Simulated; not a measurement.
# Ta2O5 (P1): relaxation of cell and atoms with PBEsol

Aim: the relaxation of cell and atoms of Ta2O5 with PBEsol.

All numbers are computed with an electronic-structure code; they aren't measurements. Logs are shortened: lines on timing, memory, paths and dates and some standing lists are left out, and cuts for length are marked.

## (1) Starting point

The typed cell holds 7 atoms: a = 3.401 Å, b = 3.860 Å, c = 8.212 Å, α = 90.75°, β = 94.89°, γ = 90.12°.

The cell comes from a database or a generator and needn't be the stable form of this composition.

## (2) Relaxation of cell and atoms, PBEsol

File input.yaml:

```yaml
crystal:
  lattice:
    - [3.4007806779, 0.0, 0.0]
    - [-0.0080609508, 3.8602487442, 0.0]
    - [-0.6998625593, -0.108290223, 8.1817118196]
  atoms:
    - { symbol: Ta, position: [0.511287, 0.996231, 0.538261] }
    - { symbol: Ta, position: [0.907262, 0.008562, 0.980151] }
    - { symbol: O, position: [0.580289, 0.000344, 0.773994] }
    - { symbol: O, position: [0.982889, 0.986187, 0.430121] }
    - { symbol: O, position: [0.472474, 0.00858, 0.101431] }
    - { symbol: O, position: [0.493677, 0.493482, 0.54791] }
    - { symbol: O, position: [0.992122, 0.506614, 0.958132] }
hamiltonian:
  xc: pbesol
  pseudopotentials: { kind: paw }
kpoints:
  mp_grid: { grid: [8, 7, 4] }
scf:
  occupations: { method: fermi_dirac, width: 0.05 }
output:
  forces: true
  stress: true
  eigenvalues: true
  write_density: true
  write_potential: true
  elf: true
  volumetric_format: npy
relax:
  f_tol: 0.01
  max_steps: 40
  cell: { stress_tol: 0.05 }
```

Potentials or basis: built-in PAW.

Started as:

```console
dft run input.yaml --threads 4 --pin off --max-ram 11264MiB --backend cpu --events-out ev --progress --plain --runs-dir out
```

The program printed:

```text
Warning: RAYON_NUM_THREADS=4 ignored (pool sized by the plan → 4); use --threads N
Engine: dft, aarch64-unknown-linux-gnu
Pseudopotentials: kind: paw
Pseudopotential: Ta, paw, valence charge 13, recommended cutoff 420 eV (normal), Ta.paw
Pseudopotential: O, paw, valence charge 6, recommended cutoff 420 eV (normal), O.paw
Functional definition: PBEsol
  exchange = pbesol_x
  correlation = pbesol_c
Crystal: 7 atoms, lattice volume = 107.408 Å³
Basis set: ecut = 420 eV, 2121 PW (Γ), exchange–correlation on 48×54×120 points (8 copies of the dense FFT grid, shifted against one another)
Bands: 35, of which v1, the nominal top of the filled ones, is band 28 counted from 1 (27 counted from 0)
Symmetry: 1 space group operations
Space group: P1 (ITA 1), of the structure as read, at distance tolerance 4.8e-5 Å
k-points: 114 of 224 (time reversal used)
Non-local potential: Ta, projectors of the file, l = 0: 3, l = 1: 2, l = 2: 2, l = 3: 1
Non-local potential: O, projectors of the file, l = 0: 2, l = 1: 2, l = 2: 1
PAW form: soft (Blöchl's): semilocal exchange-correlation on the pseudo side does not see the compensation charge
PAW frozen core: Ta, regenerated for the run's functional, and the local potential with it (the file was generated under x = pbe(κ = 0.804, μ = 0.2195149727645171), c = pbe(β = 0.06672455060314922))
PAW frozen core: O, regenerated for the run's functional, and the local potential with it (the file was generated under x = pbe(κ = 0.804, μ = 0.2195149727645171), c = pbe(β = 0.06672455060314922))
PAW one-centre angular grid: Ta, 590 points (default); XC on 64 Gauss nodes
PAW one-centre angular grid: O, 110 points (default); XC on 64 Gauss nodes
Initial density: superposition of atomic densities (neutral atoms: chi_scale 0, normalization atom), corrected by the library's trained network
Initial wavefunctions: pseudopotential atomic-orbital guess
Functional: x = pbesol(κ = 0.804, μ = 0.12345679012345678), c = pbesol(β = 0.046)
SCF iter   1: F=—  HF=-22423.446767 eV  |F-HF|=—  |Δ(HF+E_count)|=         —  Δρ=1.60e-2  dr2=2.49e-1  ethr=1.77e-3  ⟨swp⟩=5.9  Hψ=16788  notcnv=0
preconditioner: auto → Resta (q_TF=auto, 2.448 Å⁻¹)  ε∞=5.3  [insulator: Δε(μ)=2.335 eV  Ē_g=10.918 eV  σ=0.050 eV  W_gap=1.00  n_scr=24 (ndim 8)  ℏωp=22.7 eV  f_vac=0.164  D(μ)=0.00/eV (n_scr^D=0)  ε∞_Penn≈5.3]
SCF iter   2: F=—  HF=-22423.398463 eV  |F-HF|=—  |Δ(HF+E_count)|=   4.83e-2  Δρ=5.19e-3  dr2=2.39e-2  ethr=4.45e-4  ⟨swp⟩=2.0  Hψ=7225  notcnv=0  defer=228
SCF iter   3: F=—  HF=-22423.393940 eV  |F-HF|=—  |Δ(HF+E_count)|=   4.52e-3  Δρ=1.54e-3  dr2=3.32e-3  ethr=4.26e-5  ⟨swp⟩=2.0  Hψ=6043  notcnv=0  defer=228
SCF iter   4: F=—  HF=-22423.393921 eV  |F-HF|=—  |Δ(HF+E_count)|=   1.89e-5  Δρ=7.17e-4  dr2=6.33e-4  ethr=5.93e-6  ⟨swp⟩=2.0  Hψ=5429  notcnv=0  defer=228
SCF iter   5: F=—  HF=-22423.393857 eV  |F-HF|=—  |Δ(HF+E_count)|=   6.39e-5  Δρ=2.78e-4  dr2=1.24e-4  ethr=1.13e-6  ⟨swp⟩=2.0  Hψ=5904  notcnv=0  defer=228
SCF iter   6: F=—  HF=-22423.393888 eV  |F-HF|=—  |Δ(HF+E_count)|=   3.04e-5  Δρ=9.81e-5  dr2=1.46e-5  ethr=2.21e-7  ⟨swp⟩=2.0  Hψ=5465  notcnv=0  defer=228
SCF iter   7: F=—  HF=-22423.393824 eV  |F-HF|=—  |Δ(HF+E_count)|=   6.34e-5  Δρ=6.35e-5  dr2=4.71e-6  ethr=2.60e-8  ⟨swp⟩=2.0  Hψ=6147  notcnv=0  defer=228
SCF iter   8: F=—  HF=-22423.393825 eV  |F-HF|=—  |Δ(HF+E_count)|=   1.15e-6  Δρ=2.75e-5  dr2=8.53e-7  ethr=8.41e-9  ⟨swp⟩=2.0  Hψ=5648  notcnv=0  defer=228
SCF iter   9: F=-22423.393826 eV  HF=-22423.393826 eV  |F-HF|=1.38e-7  |Δ(HF+E_count)|=   6.18e-7  Δρ=6.79e-6  dr2=7.44e-8  ethr=1.79e-10  ⟨swp⟩=12.3  Hψ=29153  notcnv=0
SCF 1 converged in 9 iterations: F = -22423.393826 eV  dr2 = 7.44e-8
relax step   1: F+E_penalty+E_count = -22423.39382617 eV  Δ(F+E_penalty+E_count) = +0.000e0 eV  max|allowed force component| = 4.192e-1 eV/Å  Δτ_max = 0.0000 Å  P = -5.317 GPa  Ω = 107.408 Å³  (9 SCF iters, dr2 threshold 1.00e-7 eV, accepted)
Crystal: 7 atoms, lattice volume = 102.629 Å³
Basis set: ecut = 420 eV, 2005 PW (Γ), exchange–correlation on 48×54×120 points (8 copies of the dense FFT grid, shifted against one another)
Initial density: handed on by an earlier stage of this run
Initial wavefunctions: those handed on with the density
iter 1 solved again at ethr=1.42e-4 eV; its pass at ethr=3.10e-3 eV (dr2=7.94e-2 eV) is discarded
SCF iter   1: F=—  HF=-22423.490451 eV  |F-HF|=—  |Δ(HF+E_count)|=         —  Δρ=1.24e-2  dr2=8.02e-2  ethr=1.42e-4  ⟨swp⟩=1.2  Hψ=22392  notcnv=0
preconditioner: auto → Resta (q_TF=auto, 2.466 Å⁻¹)  ε∞=5.2  [insulator: Δε(μ)=2.621 eV  Ē_g=11.309 eV  σ=0.050 eV  W_gap=1.00  n_scr=24 (ndim 8)  ℏωp=23.2 eV  f_vac=0.137  D(μ)=0.00/eV (n_scr^D=0)  ε∞_Penn≈5.2]
SCF iter   2: F=—  HF=-22423.476386 eV  |F-HF|=—  |Δ(HF+E_count)|=   1.41e-2  Δρ=6.23e-3  dr2=2.02e-2  ethr=1.42e-4  ⟨swp⟩=2.2  Hψ=6443  notcnv=0
[... 321 lines left out ...]
SCF iter   2: F=—  HF=-22424.565649 eV  |F-HF|=—  |Δ(HF+E_count)|=   2.94e-4  Δρ=2.47e-5  dr2=4.27e-8  ethr=2.61e-10  ⟨swp⟩=3.1  Hψ=8190  notcnv=0
SCF iter   3: F=—  HF=-22424.565661 eV  |F-HF|=—  |Δ(HF+E_count)|=   1.26e-5  Δρ=7.90e-6  dr2=1.40e-8  ethr=7.63e-11  ⟨swp⟩=2.0  Hψ=5962  notcnv=0
SCF iter   4: F=—  HF=-22424.565662 eV  |F-HF|=—  |Δ(HF+E_count)|=   1.07e-6  Δρ=1.27e-6  dr2=4.44e-10  ethr=2.49e-11  ⟨swp⟩=2.0  Hψ=5943  notcnv=0
SCF iter   5: F=—  HF=-22424.565662 eV  |F-HF|=—  |Δ(HF+E_count)|=   1.74e-8  Δρ=4.58e-7  dr2=1.27e-10  ethr=1.00e-12  ⟨swp⟩=7.9  Hψ=21542  notcnv=0
SCF iter   6: F=—  HF=-22424.565662 eV  |F-HF|=—  |Δ(HF+E_count)|=  3.86e-10  Δρ=2.84e-7  dr2=7.12e-11  ethr=1.00e-12  ⟨swp⟩=7.0  Hψ=18989  notcnv=0
SCF iter   7: F=-22424.565662 eV  HF=-22424.565662 eV  |F-HF|=0.00e0  |Δ(HF+E_count)|=  4.73e-11  Δρ=8.07e-8  dr2=3.42e-12  ethr=1.00e-12  ⟨swp⟩=6.4  Hψ=18151  notcnv=0
SCF 26 converged in 7 iterations: F = -22424.565662 eV  dr2 = 3.42e-12
relax step  26: F+E_penalty+E_count = -22424.56566238 eV  Δ(F+E_penalty+E_count) = -3.580e-4 eV  max|allowed force component| = 2.124e-3 eV/Å  Δτ_max = 0.0000 Å  P = -0.012 GPa  Ω = 96.477 Å³  stress off target by 3.83e-2 GPa  SCF on the basis re-selected at this cell (its energy is not comparable with the rows above)  (7 SCF iters)
basis re-selected at this cell: Δ(F+E_penalty+E_count) = -3.580e-4 eV, ΔP = +0.002 GPa vs the last step (what re-selecting the basis moved, of the pressure what is left beyond the Pulay correction that the steps carried, after the strain that the cell walked since its last selection, with what the two solves' SCF thresholds leave and, on support functions, any second-order correction that the steps lacked; it is no measure of the basis error at this ecutwfc). This SCF's stress stands 3.83e-2 GPa from its target on what of the cell is left free (relax.cell.stress_tol is 5.00e-2 GPa) and its largest allowed force component is 2.12e-3 eV/Å (relax.f_tol is 1.00e-2 eV/Å): within both
SCF converged after 7 iterations
Free energy (F): -22424.565662 eV
Harris-Foulkes:  -22424.565662 eV  (|F-HF|=0.00e0)
Internal energy: -22424.565662 eV  (E = F + TS)
E sigma→0 (E₀):  -22424.565662 eV
Fermi energy:    8.132192 eV
--- Per-component energies (eV) ---
  E_band       = -550.321876
  E_kinetic    = 1598.370146
  E_local      = -4422.760162  (includes V_loc(G=0)·N_el)
  E_nonlocal   = 275.975128
  E_hartree    = 1638.837316
  E_xc         = -794.059111
  E_vxc        = -869.373924  (∫ρ·V_xc dr)
  E_paw        = -17308.036088  (= ΣΔE_a)
  E_vpaw       = -410.220188  (= ΣTr[D̂ρ^β])
  E_aug_tail   = 0.012455  (compensation charges beyond the density's cutoff)
  E_ewald      = -3413.509078
  E_core_change = 0.603732  (= ΣΔE_core)
  E_smearing   = -0.000000  (= −TS)
  E_closure    = 0.000000  (closes the sum)
  Σ components = -22424.565662   (vs F -22424.565662, Δ=0.00e0)
--- Forces (eV/Å), atoms counted from 1 ---
  atom   1  Ta     0.00025484    -0.00083858     0.00063611
  atom   2  Ta     0.00025054     0.00072608    -0.00018424
  atom   3  O     -0.00009095     0.00002839    -0.00017790
  atom   4  O      0.00100161    -0.00029177     0.00212486
  atom   5  O     -0.00119525     0.00031549    -0.00206328
  atom   6  O      0.00065494     0.00097354    -0.00012317
  atom   7  O     -0.00087754    -0.00091315    -0.00020974
  max |Σ_I F_I| component: 2.65e-6 eV/Å
--- Stress (GPa, compression-positive) ---
       -0.022432      -0.003377      -0.025250
       -0.003377      -0.019543      -0.002308
       -0.025250      -0.002308       0.005051
  P = ⅓ Tr σ = -0.0123 GPa (-0.123 kbar)
--- Band table (eV; the first three rows and the last of 114) ---
  k-point 0: bands = ["-60.6442", "-60.6352", "-27.4667", "-27.2824", "-27.2176", "-27.2086", "-27.1102", "-27.0895", "-11.4278", "-10.6212", "-9.9287", "-9.8500", "-9.8360", "1.9243", "1.9445", "1.9989", "3.7054", "3.8528", "4.4202", "4.5879", "4.8909", "5.2211", "5.4466", "5.8882", "6.0723", "6.1777", "6.3221", "6.4011", "9.3225", "9.6646", "9.9041", "11.3663", "11.4429", "12.3114", "12.8850"]
  k-point 1: bands = ["-60.6440", "-60.6354", "-27.4359", "-27.2841", "-27.2414", "-27.2158", "-27.1086", "-27.0909", "-11.3457", "-10.6266", "-10.0367", "-9.9082", "-9.7516", "1.2329", "1.9034", "2.8585", "3.7659", "4.0876", "4.3326", "4.3994", "4.7951", "5.2655", "5.5716", "5.9488", "6.0667", "6.0760", "6.2695", "6.3201", "9.2703", "9.7246", "9.8559", "11.2899", "11.5739", "12.7741", "12.8149"]
  k-point 2: bands = ["-60.6438", "-60.6356", "-27.3874", "-27.2920", "-27.2857", "-27.2141", "-27.1067", "-27.0927", "-11.2494", "-10.6346", "-10.1557", "-9.9057", "-9.7284", "0.9835", "1.8202", "3.4472", "3.8305", "4.0774", "4.2813", "4.4877", "4.5237", "5.3110", "5.7591", "5.8898", "6.0568", "6.0816", "6.1695", "6.2312", "9.2265", "9.7777", "9.8138", "11.2061", "11.7019", "12.7518", "12.8372"]
  k-point 113: bands = ["-60.6383", "-60.6379", "-27.4540", "-27.4213", "-27.2804", "-27.2284", "-27.2092", "-27.2055", "-10.3044", "-9.9384", "-9.6130", "-8.5028", "-8.4894", "1.1061", "1.2063", "1.5646", "1.5750", "1.9092", "2.0176", "2.1601", "2.9017", "3.1926", "4.2219", "4.5521", "4.6954", "6.3655", "6.8531", "6.9311", "10.3631", "11.9567", "12.4762", "13.0150", "13.4706", "13.5642", "14.0916"]
--- Relaxed structure (23 steps of the walk, 21 accepted, 3 SCFs on fresh bases) ---
  F+E_penalty+E_count = -22424.56566238 eV   max|allowed force component| = 2.124e-3 eV/Å   (the final SCF, on the basis selected at the relaxed cell)
  cell:  # Å, volume = 96.4766 Å³
    - [3.8288572342339924, 0.004916448505942491, -0.271310059715802]
    - [-0.0034949374099993956, 3.869905394056898, 0.02096958254640182]
    - [-1.440841798662925, -0.06649167780554356, 6.61281228004049]
  atoms:
    - { symbol: Ta, position: [0.559021170047145, 0.979004678954071, 0.4690531631185876] }
    - { symbol: Ta, position: [0.8523670256720373, 0.02099823670448934, 1.0537897393431035] }
    - { symbol: O, position: [0.7056787293317742, -6.14282306937719e-7, 0.7614267356349035] }
    - { symbol: O, position: [1.0199638525143144, 0.9988016077646508, 0.39104940387057485] }
    - { symbol: O, position: [0.3914644071239315, 0.001196481972498521, 0.1318028807480904] }
    - { symbol: O, position: [0.5547774807609995, 0.49373544826791665, 0.462704479947221] }
    - { symbol: O, position: [0.856727334549797, 0.5062641606186808, 1.0601735973375177] }
```

Wall time 4.9 min (4 threads of Arm Neoverse V2, shared host); peak memory 0.81 GiB.

Results:

* Free energy: -22424.5657 eV
* Relaxed volume: 13.78 Å³/atom
* Relaxed cell: a = 3.838 Å, b = 3.870 Å, c = 6.768 Å, α = 90.25°, β = 106.34°, γ = 90.00°
* Space group after relaxing (to 0.05 Å): C2/m (No. 12)
* Energy gained by relaxing: 167.4 meV/atom
* Ionic steps: 24
* Pressure after relaxing: 0.0 GPa
* Band gap on the k mesh: 2.28 eV, indirect (least direct gap 2.92 eV)

Forces on the atoms (eV/Å):
```
Ta   0.000 -0.001  0.001
Ta   0.000  0.001  0.000
O    0.000  0.000  0.000
O    0.001  0.000  0.002
O   -0.001  0.000 -0.002
O    0.001  0.001  0.000
O   -0.001 -0.001  0.000
```

Step by step:
```
step  energy change (eV)  largest force (eV/Å)  volume (Å³)
   1              0.0000                0.4311       107.41
   2             -0.0799                0.1382       102.63
   3             -0.0881                0.0894       102.48
   4             -0.1539                0.2309       100.05
   5             -0.3505                0.9103        96.99
   6             -0.7208                1.5557        94.12
   7             -0.9138                1.0835        94.30
   8             -1.0100                0.5714        94.01
   9             -1.0679                0.1329        95.65
  10             -1.0772                0.0256        95.85
  11             -1.0775                0.0061        95.89
  12             -1.1557                0.0105        95.89
  13             -1.1663                0.0556        96.35
  14             -1.1668                0.0520        96.32
  15             -1.1667                0.0129        96.36
  16             -1.1668                0.0130        96.36
  17             -1.1671                0.0185        96.36
  18             -1.1670                0.0133        96.39
  19             -1.1673                0.0170        96.38
  20             -1.1675                0.0312        96.42
  21             -1.1676                0.0012        96.43
  22             -1.1714                0.0014        96.43
  23             -1.1715                0.0023        96.48
  24             -1.1718                0.0024        96.48
```

Final structure:
```
CELL_PARAMETERS angstrom
3.82886 0.00492 -0.27131
-0.00349 3.86991 0.02097
-1.44084 -0.06649 6.61281
ATOMIC_POSITIONS crystal
Ta 0.55902 0.97900 0.46905
Ta 0.85237 0.02100 0.05379
O 0.70568 0.00000 0.76143
O 0.01996 0.99880 0.39105
O 0.39146 0.00120 0.13180
O 0.55478 0.49374 0.46270
O 0.85673 0.50626 0.06017
```

Levels at points of the mesh, in eV from the valence-band top:
```csv
k point,band 24,band 25,band 26,band 27,band 28,band 29,band 30,band 31,band 32,band 33
"(0.00, 0.00, 0.00)",-1.06,-0.87,-0.77,-0.62,-0.54,2.38,2.72,2.96,4.42,4.50
"(0.00, 0.00, -0.50)",-1.05,-0.89,-0.86,-0.77,-0.71,2.28,2.83,2.87,4.26,4.76
"(-0.50, 0.00, 0.00)",-1.47,-1.10,-1.06,-0.91,-0.71,2.65,3.24,4.12,4.76,4.88
"(-0.50, 0.00, -0.50)",-1.47,-1.11,-1.04,-0.91,-0.71,2.65,3.23,4.10,4.76,4.89
```

Caveat: odd divisions of the mesh miss points on the zone boundary, where band edges often lie, so the gap on the mesh can be too wide; the plane-wave basis is chosen anew once the cell has moved, so the energies of steps on either side of that aren't comparable; the pressure holds a Pulay correction of +0.7 GPa for the finite cutoff; spin-orbit coupling is left out, which moves the levels of the heavy elements; the PAW data sets come from PBE, with cores solved anew for the run's functional, which leaves a small shift of forces and pressure.
